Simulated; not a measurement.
Compressing MnV: a fit and a missing row

MnV, Pm-3m, a = 2.978 Å. The structure is a COD entry; whether it is the stable form wasn't checked. The program: r2SCAN, PAW, 500 eV, Γ-centred 14×14×14 mesh on 2 atoms, Gaussian smearing 0.10 eV; collinear spin, largest moment 2.7 μB. Symmetry fixes shape and atoms, so the cell is only scaled; pressure is positive in compression.

```
V (Å³/atom) P (GPa)
     12.411        ?
     12.807     2.83
     13.203     0.00
     13.599    -2.42
     13.995    -4.56
```

Take V0 = 13.203 Å³/atom, fit the third-order Birch–Murnaghan form to the other rows, and predict the missing pressure.

With the Eulerian strain f = ½[(V0/V)^(2/3) − 1] and y = P/[3f(1 + 2f)^(5/2)], the form is the line y = B0 + 1.5 B0 (B0′ − 4) f. Rows (f, y): 0.01025, 87.5; -0.00975, 86.9; -0.01905, 87.9. Means f = -0.006183, y = 87.433; Σ(Δf)² = 0.0004483, ΣΔfΔy = -0.003007; the slope is their ratio. y = 87.39 − 6.706 f GPa, so B0 = 87.4 GPa and B0′ = 4 + 2 × (-6.706)/(3 × 87.39) = 3.95. At V = 12.411, f = 0.02105, y = 87.25 and P = 6.11 GPa. The run gave 6.09 GPa, so the fit is 0.02 GPa too high, within twice the rms miss on the fitted rows (0.02 GPa). The form still works here, 33 % of the fitted range beyond its end. Note that the largest moment runs from 2.27 to 2.95 μB along the series.

The largest moment runs from 2.27 to 2.95 μB along the series, so B0 and B0′ hold the change of the moment too.

The state reached may not be the lowest one.

Cost: 5 runs of about 2.9 core-minutes in all, on Arm Neoverse V2 (shared hosts).